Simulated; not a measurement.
# IrPt (R-3m): a series of runs

One crystal, IrPt, is run at these levels: LDA; tasks: single point, equation of state.

Program: an electronic-structure code. These are calculated values, not measurements. Logs are shortened: lines on timing, memory, paths and dates and some standing lists are left out, and cuts for length are marked.

**1. Starting point**

The structure is trigonal, space group R-3m (No. 166). The conventional cell has a = 2.785 Å, b = 2.785 Å, c = 13.499 Å, α = 90.00°, β = 90.00°, γ = 120.00°. Pt (site symmetry -3m) has 6 Ir at 2.77 Å and 6 Pt at 2.78 Å as nearest neighbours. Ir (site symmetry -3m) is surrounded by 6 Pt at 2.77 Å and 6 Ir at 2.78 Å.

The cell comes from a database or a generator and needn't be the stable form of this composition.

**2. Single point, LDA, 14.20 Å³/atom (volume scaled by 0.94)**

Input file input.yaml:

```yaml
crystal:
  lattice:
    - [1.3640000911, 0.7875058198, 4.4078405989]
    - [-1.3640000911, 0.7875058198, 4.4078405989]
    - [0.0, -1.5750116396, 4.4078405989]
  atoms:
    - { symbol: Pt, position: [0.5, 0.5, 0.5] }
    - { symbol: Ir, position: [0.0, 0.0, 0.0] }
kpoints:
  mp_grid: { grid: [11, 11, 11] }
scf:
  occupations: { method: fermi_dirac, width: 0.05 }
hamiltonian:
  xc: lda
  pseudopotentials: { kind: all_electron, lapw: { basis_error: 0.001 } }
output:
  forces: true
  stress: true
  eigenvalues: true
```

Potentials or basis: all-electron LAPW, scalar-relativistic.

Started as:

```
dft run input.yaml --threads 1 --pin off --max-ram 3072MiB --backend cpu --events-out ev --progress --plain --runs-dir out
```

The log of the run:

```text
Warning: RAYON_NUM_THREADS=1 ignored (pool sized by the plan → 1); use --threads N
LAPW: plane waves up to 8.647 Å⁻¹, error target 1.0e-3 eV per atom; small_component_spin mean_spin; Ir in spheres of 1.353 Å, 41 of its electrons in bands, Dirac shells []; Pt in spheres of 1.356 Å, 42 of its electrons in bands, Dirac shells [] (how accurate: hamiltonian.pseudopotentials.lapw.basis_error, Limitations)
Engine: dft, x86_64-unknown-linux-gnu
Pseudopotentials: kind: all_electron
Pseudopotential: Pt, LAPW, valence charge 42, lapw/all_electron/scalar/gaussian/Pt, Koelling and Harmon's equation, gaussian nucleus
Pseudopotential: Ir, LAPW, valence charge 41, lapw/all_electron/scalar/gaussian/Ir, Koelling and Harmon's equation, gaussian nucleus
Functional definition: SPW92
  exchange = slater_x
  correlation = pw_c
Crystal: 2 atoms, lattice volume = 28.408 Å³
Basis set: ecut = 284.8954206198075 eV, 325 PW (Γ), FFT grids on a1−a3, a2−a3, a3, exchange–correlation at level 2
Bands: 50, of which v1, the nominal top of the filled ones, is band 42 counted from 1 (41 counted from 0)
Symmetry: 12 space group operations
Space group: R-3m (ITA 166), of the structure as read, at distance tolerance 3.1e-5 Å
k-points: 146 of 1331
Non-local potential: Pt, projectors of the file, none
Non-local potential: Ir, projectors of the file, none
Initial density: superposition of atomic densities (chi_scale 0.1, normalization cell, long waves kept (reshape's long-wave potential 0.00 eV rms))
Initial wavefunctions: plane waves of lowest kinetic energy (no species holds an atomic orbital)
Functional: x = slater, c = lda
iter 1 solved again at ethr=7.78e-3 eV; its pass at ethr=1.00e-1 eV (dr2=6.46e0 eV) is discarded
SCF iter   1: F=—  HF=-985435.137815 eV  |F-HF|=—  |Δ(HF+E_count)|=         —  Δρ=8.60e-2  dr2=6.46e0  ethr=7.78e-3  ⟨swp⟩=2.0  Hψ=44126  notcnv=0
preconditioner: auto → Kerker (q_TF=auto, 3.262 Å⁻¹)  [metal: Δε(μ)=0.002 eV  Ē_g=14.325 eV  σ=0.050 eV  W_gap=0.01  n_scr=16 (ndim 8)  ℏωp=30.4 eV  f_vac=0.000  D(μ)=2.83/eV (n_scr^D=28)]
SCF iter   2: F=—  HF=-985435.636694 eV  |F-HF|=—  |Δ(HF+E_count)|=   4.99e-1  Δρ=7.98e-2  dr2=4.74e0  ethr=7.78e-3  ⟨swp⟩=2.1  Hψ=21005  notcnv=0
iter 3 solved again at ethr=1.87e-4 eV; its pass at ethr=5.71e-3 eV (dr2=1.55e-1 eV) is discarded
SCF iter   3: F=—  HF=-985433.679997 eV  |F-HF|=—  |Δ(HF+E_count)|=    1.96e0  Δρ=1.75e-2  dr2=1.55e-1  ethr=1.87e-4  ⟨swp⟩=2.0  Hψ=36170  notcnv=0
SCF iter   4: F=—  HF=-985433.599048 eV  |F-HF|=—  |Δ(HF+E_count)|=         —  Δρ=1.62e-2  dr2=2.80e-1  ethr=1.87e-4  ⟨swp⟩=2.0  Hψ=22405  notcnv=0
the basis was enlarged: its passes take 717.3 KiB over the memory plan, 1 of 1 planned eigensolver slots
SCF iter   5: F=—  HF=-985433.573438 eV  |F-HF|=—  |Δ(HF+E_count)|=   2.56e-2  Δρ=9.57e-3  dr2=9.81e-2  ethr=1.87e-4  ⟨swp⟩=2.0  Hψ=19871  notcnv=0
SCF iter   6: F=—  HF=-985433.561937 eV  |F-HF|=—  |Δ(HF+E_count)|=   1.15e-2  Δρ=2.51e-3  dr2=6.49e-3  ethr=1.18e-4  ⟨swp⟩=2.0  Hψ=20270  notcnv=0
SCF iter   7: F=—  HF=-985433.560418 eV  |F-HF|=—  |Δ(HF+E_count)|=   1.52e-3  Δρ=8.18e-4  dr2=5.16e-4  ethr=7.82e-6  ⟨swp⟩=2.0  Hψ=21347  notcnv=0
SCF iter   8: F=—  HF=-985433.560298 eV  |F-HF|=—  |Δ(HF+E_count)|=   1.20e-4  Δρ=3.45e-4  dr2=5.86e-5  ethr=6.21e-7  ⟨swp⟩=2.0  Hψ=21341  notcnv=0
SCF iter   9: F=—  HF=-985433.560291 eV  |F-HF|=—  |Δ(HF+E_count)|=   6.76e-6  Δρ=1.75e-4  dr2=4.29e-6  ethr=7.06e-8  ⟨swp⟩=2.0  Hψ=21340  notcnv=0
SCF iter  10: F=—  HF=-985433.560291 eV  |F-HF|=—  |Δ(HF+E_count)|=   1.76e-7  Δρ=5.14e-5  dr2=1.07e-6  ethr=5.17e-9  ⟨swp⟩=2.0  Hψ=21340  notcnv=0
SCF iter  11: F=—  HF=-985433.560291 eV  |F-HF|=—  |Δ(HF+E_count)|=   9.95e-8  Δρ=1.98e-5  dr2=1.00e-7  ethr=1.29e-9  ⟨swp⟩=2.0  Hψ=21340  notcnv=0
SCF iter  12: F=-985433.560291 eV  HF=-985433.560291 eV  |F-HF|=8.85e-9  |Δ(HF+E_count)|=   6.09e-8  Δρ=9.92e-6  dr2=2.60e-8  ethr=1.21e-10  ⟨swp⟩=2.0  Hψ=21340  notcnv=0
SCF 1 converged in 12 iterations: F = -985433.560291 eV  dr2 = 2.60e-8
SCF converged after 12 iterations
Free energy (F): -985433.560291 eV
Harris-Foulkes:  -985433.560291 eV  (|F-HF|=8.85e-9)
Internal energy: -985433.534649 eV  (E = F + TS)
E sigma→0 (E₀):  -985433.547470 eV
Entropy (-TS):   -0.025642 eV (-12.821 meV/atom)
Fermi energy:    31.202268 eV
--- Per-component energies (eV) ---
  E_band       = -6120.570703
  E_kinetic    = 1116788.057858
  E_xc         = -18616.063425
  E_electrostatic = -2083605.529083  (all electrons and nuclei)
  E_smearing   = -0.025642  (= −TS)
  E_closure    = 0.000000  (closes the sum)
  E_atoms      = -985415.464541  (free atoms, spherical and without spin; not in F)
  Σ components = -985433.560291   (vs F -985433.560291, Δ=0.00e0)
  Basis errors (estimates in eV, not in F): energy 2.2e-4 per atom: plane waves 1.9e-4 (9.9e-5 summed), levels above the bands 5.9e-158, relativity 1.2e-8, radial functions 2.9e-5, core shells 4.5e-7; eigenvalues (radial functions only) 2.9e-6; not estimated: angular momenta, meshes, grids; target (lapw.basis_error) 1.0e-3; muffin-tin radii Ir 1.353 Å, Pt 1.356 Å
--- Forces (eV/Å), atoms counted from 1 ---
  atom   1  Pt     0.00000000     0.00000000     0.00000000
  atom   2  Ir     0.00000000     0.00000000    -0.00000000
  max |Σ_I F_I| component: 1.31e-31 eV/Å
--- Stress (GPa, compression-positive) ---
        1.746084      -0.000000       0.000000
       -0.000000       1.746084      -0.000000
        0.000000      -0.000000       3.436479
  P = ⅓ Tr σ = 2.3095 GPa (23.095 kbar)
--- Band table (eV; the first three rows and the last of 146) ---
  k-point 0: bands = ["-272.3104", "-272.2930", "-272.2930", "-272.2277", "-272.2277", "-253.7734", "-253.7734", "-253.7478", "-253.7215", "-253.7215", "-67.9555", "-61.5065", "-36.5362", "-36.5155", "-36.5155", "-36.4789", "-36.4789", "-36.4416", "-36.4359", "-25.9289", "-25.9082", "-25.8810", "-25.8810", "-25.8719", "-25.8654", "-25.8654", "-22.2282", "-21.8302", "-21.8302", "-18.2815", "-18.0325", "-18.0325", "20.0882", "23.0956", "26.7760", "26.7760", "27.1745", "27.1745", "27.1823", "29.6185", "29.6185", "30.4854", "31.7435", "31.7435", "38.0208", "44.7123", "45.2076", "50.0669", "50.0669", "50.4765"]
  k-point 1: bands = ["-272.3104", "-272.2930", "-272.2930", "-272.2277", "-272.2277", "-253.7734", "-253.7734", "-253.7478", "-253.7215", "-253.7215", "-67.9533", "-61.5032", "-36.5361", "-36.5156", "-36.5155", "-36.4789", "-36.4788", "-36.4420", "-36.4358", "-25.9285", "-25.9088", "-25.8812", "-25.8810", "-25.8717", "-25.8656", "-25.8654", "-22.2216", "-21.8653", "-21.8387", "-18.2783", "-18.0796", "-18.0439", "20.4149", "23.3827", "26.5788", "26.9333", "26.9831", "27.3255", "27.3476", "29.1692", "29.5447", "29.6900", "31.6053", "33.1770", "37.9497", "45.2959", "45.7401", "49.2002", "49.4997", "50.1032"]
  k-point 2: bands = ["-272.3104", "-272.2930", "-272.2930", "-272.2277", "-272.2277", "-253.7734", "-253.7734", "-253.7478", "-253.7215", "-253.7215", "-67.9473", "-61.4945", "-36.5358", "-36.5160", "-36.5156", "-36.4789", "-36.4786", "-36.4428", "-36.4353", "-25.9275", "-25.9104", "-25.8816", "-25.8809", "-25.8711", "-25.8659", "-25.8652", "-22.2040", "-21.9590", "-21.8616", "-18.2696", "-18.2045", "-18.0742", "21.3296", "24.1262", "26.1243", "26.3802", "27.4805", "27.6074", "27.8570", "28.0243", "29.0334", "29.9780", "31.2484", "34.9038", "38.1600", "45.9544", "47.1231", "47.6406", "48.1475", "49.9527"]
  k-point 145: bands = ["-272.3104", "-272.2930", "-272.2930", "-272.2277", "-272.2277", "-253.7734", "-253.7734", "-253.7478", "-253.7215", "-253.7215", "-67.9532", "-61.5034", "-36.5361", "-36.5156", "-36.5155", "-36.4789", "-36.4788", "-36.4420", "-36.4358", "-25.9285", "-25.9088", "-25.8812", "-25.8809", "-25.8717", "-25.8656", "-25.8654", "-22.1984", "-21.8658", "-21.8384", "-18.3127", "-18.0794", "-18.0447", "22.4661", "22.7521", "26.1125", "26.4355", "27.2673", "27.3925", "27.8273", "28.1607", "28.9382", "29.2445", "30.5070", "30.8157", "44.7836", "45.3897", "47.7192", "48.2779", "51.6280", "51.8705"]
```

Wall time 33 s (1 thread of AMD EPYC 9R45 (Zen 5), shared host); peak memory 0.79 GiB.

Results:

| Property | Result |
| --- | --- |
| Free energy | -985433.5603 eV |
| Pressure | 2.3 GPa |
| Band gap on the k mesh | none (metal or under the smearing width) |

**3. Single point, LDA, 14.51 Å³/atom (volume scaled by 0.96)**

Changes to input.yaml since step 2:

```diff
@@ -2,5 +2,5 @@
   lattice:
-    - [1.3640000911, 0.7875058198, 4.4078405989]
-    - [-1.3640000911, 0.7875058198, 4.4078405989]
-    - [0.0, -1.5750116396, 4.4078405989]
+    - [1.3736060421, 0.7930518181, 4.4388827526]
+    - [-1.3736060421, 0.7930518181, 4.4388827526]
+    - [0.0, -1.5861036364, 4.4388827526]
   atoms:
```

Potentials or basis: all-electron LAPW, scalar-relativistic.

Started as:

```
dft run input.yaml --threads 1 --pin off --max-ram 3072MiB --backend cpu --events-out ev --progress --plain --runs-dir out
```

It took 34 s on 1 thread of AMD EPYC 9R45 (Zen 5), shared host; peak memory 0.8 GiB.

The run converged. Its results:

- Free energy: -985433.5549 eV
- Pressure: -5.0 GPa
- Band gap on the k mesh: none (metal or under the smearing width)

**4. Single point, LDA, 14.81 Å³/atom (volume scaled by 0.98)**

Changes to input.yaml since step 3:

```diff
@@ -2,5 +2,5 @@
   lattice:
-    - [1.3736060421, 0.7930518181, 4.4388827526]
-    - [-1.3736060421, 0.7930518181, 4.4388827526]
-    - [0.0, -1.5861036364, 4.4388827526]
+    - [1.3830794865, 0.7985213138, 4.4694967045]
+    - [-1.3830794865, 0.7985213138, 4.4694967045]
+    - [0.0, -1.5970426278, 4.4694967045]
   atoms:
```

Started as:

```
dft run input.yaml --threads 1 --pin off --max-ram 3072MiB --backend cpu --events-out ev --progress --plain --runs-dir out
```

It took 36 s on 1 thread of AMD EPYC 9R45 (Zen 5), shared host; peak memory 0.8 GiB.

The run converged. Its results:

```
Free energy            : -985433.5238 eV
Pressure               : -11.4 GPa
Band gap on the k mesh : none (metal or under the smearing width)
```

**5. Single point, LDA, 15.11 Å³/atom**

Changes to input.yaml since step 4:

```diff
@@ -2,5 +2,5 @@
   lattice:
-    - [1.3830794865, 0.7985213138, 4.4694967045]
-    - [-1.3830794865, 0.7985213138, 4.4694967045]
-    - [0.0, -1.5970426278, 4.4694967045]
+    - [1.3924249017, 0.8039168918, 4.4996969227]
+    - [-1.3924249017, 0.8039168918, 4.4996969227]
+    - [0.0, -1.6078337837, 4.4996969227]
   atoms:
```

Started as:

```
dft run input.yaml --threads 1 --pin off --max-ram 3072MiB --backend cpu --events-out ev --progress --plain --runs-dir out
```

It took 36 s on 1 thread of AMD EPYC 9R45 (Zen 5), shared host; peak memory 0.8 GiB.

The run converged. Its results:

- Free energy: -985433.4700 eV
- Pressure: -17.0 GPa
- Band gap on the k mesh: none (metal or under the smearing width)

**6. Single point, LDA, 15.41 Å³/atom (volume scaled by 1.02)**

Changes to input.yaml since step 5:

```diff
@@ -2,5 +2,5 @@
   lattice:
-    - [1.3924249017, 0.8039168918, 4.4996969227]
-    - [-1.3924249017, 0.8039168918, 4.4996969227]
-    - [0.0, -1.6078337837, 4.4996969227]
+    - [1.4016465274, 0.8092409999, 4.5294971085]
+    - [-1.4016465274, 0.8092409999, 4.5294971085]
+    - [0.0, -1.6184819999, 4.5294971085]
   atoms:
```

Potentials or basis: all-electron LAPW, scalar-relativistic.

Started as:

```
dft run input.yaml --threads 1 --pin off --max-ram 3072MiB --backend cpu --events-out ev --progress --plain --runs-dir out
```

Wall time 36 s (1 thread of AMD EPYC 9R45 (Zen 5), shared host); peak memory 0.8 GiB.

Results (log left out):

- Free energy: -985433.3964 eV
- Pressure: -21.9 GPa
- Band gap on the k mesh: none (metal or under the smearing width)

**7. Single point, LDA, 15.72 Å³/atom (volume scaled by 1.04)**

Changes to input.yaml since step 6:

```diff
@@ -2,5 +2,5 @@
   lattice:
-    - [1.4016465274, 0.8092409999, 4.5294971085]
-    - [-1.4016465274, 0.8092409999, 4.5294971085]
-    - [0.0, -1.6184819999, 4.5294971085]
+    - [1.4107483833, 0.8144959588, 4.5589102516]
+    - [-1.4107483833, 0.8144959588, 4.5589102516]
+    - [0.0, -1.6289919177, 4.5589102516]
   atoms:
```

Started as:

```
dft run input.yaml --threads 1 --pin off --max-ram 3072MiB --backend cpu --events-out ev --progress --plain --runs-dir out
```

Run time: 36 s. Hardware: 1 thread of AMD EPYC 9R45 (Zen 5), shared host; peak memory 0.79 GiB.

It converged, with:

| Quantity | Value |
| --- | --- |
| Free energy | -985433.3055 eV |
| Pressure | -26.2 GPa |
| Band gap on the k mesh | none (metal or under the smearing width) |

**8. Single point, LDA, 16.02 Å³/atom (volume scaled by 1.06)**

Changes to input.yaml since step 7:

```diff
@@ -2,5 +2,5 @@
   lattice:
-    - [1.4107483833, 0.8144959588, 4.5589102516]
-    - [-1.4107483833, 0.8144959588, 4.5589102516]
-    - [0.0, -1.6289919177, 4.5589102516]
+    - [1.419734284, 0.819683971, 4.5879486794]
+    - [-1.419734284, 0.819683971, 4.5879486794]
+    - [0.0, -1.6393679422, 4.5879486794]
   atoms:
```

Started as:

```
dft run input.yaml --threads 1 --pin off --max-ram 3072MiB --backend cpu --events-out ev --progress --plain --runs-dir out
```

Wall time 36 s (1 thread of AMD EPYC 9R45 (Zen 5), shared host); peak memory 0.77 GiB.

The run converged. Its results:

* Free energy: -985433.1995 eV
* Pressure: -29.9 GPa
* Band gap on the k mesh: none (metal or under the smearing width)

**9. Equation of state, LDA**

Potentials or basis: all-electron LAPW, scalar-relativistic.

No new run: the results of the series are fitted here.

What came out:

```yaml
Equilibrium_volume: 14.30 Å³/atom
Bulk_modulus_at_fixed_shape_and_positions: 354 GPa
Pressure_derivative_of_the_bulk_modulus: 5.2
```

Energy against volume, from the lowest point:
```
volume (Å³/atom)  energy (meV/atom)
          14.204               0.00
          14.506               2.69
          14.809              18.27
          15.111              45.16
          15.413              81.95
          15.715             127.40
          16.017             180.40
```

Caveat: the cell was scaled at fixed shape and fractional positions, which overstates the stiffness of a crystal with free parameters, most of all of layers and chains. Spin-orbit coupling is left out, which matters for the levels of Ir, Pt.
